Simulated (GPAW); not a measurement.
SrAl2Si2:

```xyz
5
Lattice="4.1904 0.0000 0.0000 -2.0952 3.6290 0.0000 0.0000 0.0000 7.4392" Properties=species:S:1:pos:R:3 pbc="T T T"
Sr    0.0000    0.0000    0.0000
Si    0.0000    2.4193    2.0686
Si    2.0952    1.2097    5.3706
Al    0.0000    2.4193    4.6428
Al    2.0952    1.2097    2.7964
```

The cell is a database's computed one.

* Program: GPAW 26.7.0
* Task: relaxation of cell and atoms
* Functional: PBE
* Dispersion: D3(BJ)
* Potentials or basis: GPAW PAW data sets (gpaw-data 1.2.1)
* Cutoff: 600 eV
* Basis: pw
* k mesh: 5 × 5 × 3
* Occupations: fermi-dirac, width 0.05 eV
* Spin: no spin polarisation

At the start: pressure -1.4 GPa; volume 22.63 Å³/atom.

Q: Where does the relaxation end?

A: Over 31 steps the energy falls by 3.2 meV/atom and the volume is 22.06 Å³/atom (-2.5 %); space group P-3m1 (No. 164, to 0.05 Å).

Step by step:
| step | energy change (eV) | largest force (eV/Å) | pressure (GPa) | volume (Å³) |
| --- | --- | --- | --- | --- |
| 1 | 0.0000 | 0.0787 | -1.38 | 113.13 |
| 2 | -0.0013 | 0.0765 | -1.31 | 112.99 |
| 3 | -0.0036 | 0.0725 | -1.19 | 112.74 |
| 4 | -0.0066 | 0.0663 | -1.01 | 112.37 |
| 5 | -0.0097 | 0.0579 | -0.78 | 111.91 |
| 6 | -0.0124 | 0.0472 | -0.51 | 111.38 |
| 7 | -0.0143 | 0.0339 | -0.22 | 110.81 |
| 8 | -0.0151 | 0.0177 | 0.06 | 110.24 |
| 9 | -0.0150 | 0.0031 | 0.33 | 109.71 |
| 10 | -0.0150 | 0.0033 | 0.32 | 109.72 |
| 11 | -0.0151 | 0.0036 | 0.31 | 109.74 |
| 12 | -0.0152 | 0.0039 | 0.30 | 109.76 |
| 13 | -0.0153 | 0.0044 | 0.27 | 109.80 |
| 14 | -0.0154 | 0.0049 | 0.25 | 109.84 |
| 15 | -0.0155 | 0.0055 | 0.22 | 109.89 |
| 16 | -0.0156 | 0.0062 | 0.18 | 109.94 |
| 17 | -0.0157 | 0.0069 | 0.14 | 110.01 |
| 18 | -0.0158 | 0.0076 | 0.10 | 110.08 |
| 19 | -0.0160 | 0.0083 | 0.04 | 110.17 |
| 20 | -0.0160 | 0.0086 | -0.01 | 110.26 |
| 21 | -0.0160 | 0.0081 | -0.07 | 110.35 |
| 22 | -0.0160 | 0.0081 | -0.07 | 110.35 |
| 23 | -0.0160 | 0.0080 | -0.07 | 110.35 |
| 24 | -0.0160 | 0.0078 | -0.06 | 110.35 |
| 25 | -0.0160 | 0.0075 | -0.06 | 110.34 |
| 26 | -0.0161 | 0.0072 | -0.06 | 110.34 |
| 27 | -0.0161 | 0.0067 | -0.05 | 110.33 |
| 28 | -0.0161 | 0.0063 | -0.05 | 110.32 |
| 29 | -0.0161 | 0.0057 | -0.04 | 110.31 |
| 30 | -0.0161 | 0.0050 | -0.04 | 110.30 |
| 31 | -0.0161 | 0.0042 | -0.03 | 110.29 |

Final structure:
```
Sr Si Al
1.0
     4.16993    0.00000    0.00000
    -2.08497    3.61127    0.00000
     0.00000    0.00000    7.32377
Sr Si Al
1 2 2
Cartesian
  0.0000 0.0000 0.0000
  0.0000 2.4075 2.0128
  2.0850 1.2038 5.3109
  0.0000 2.4075 4.5793
  2.0850 1.2038 2.7445
```

Caveat: the real-space grid changes only in steps as the cell moves; pairwise dispersion overbinds metals, which lowers pressure and volume.

Run time: the PBE+D3(BJ) cell relaxation behind this (5 atoms in its input) took 4.4 min (wall time) on one thread of AMD EPYC 7B13 (Zen 3). The host was shared with other jobs, which can slow a run.
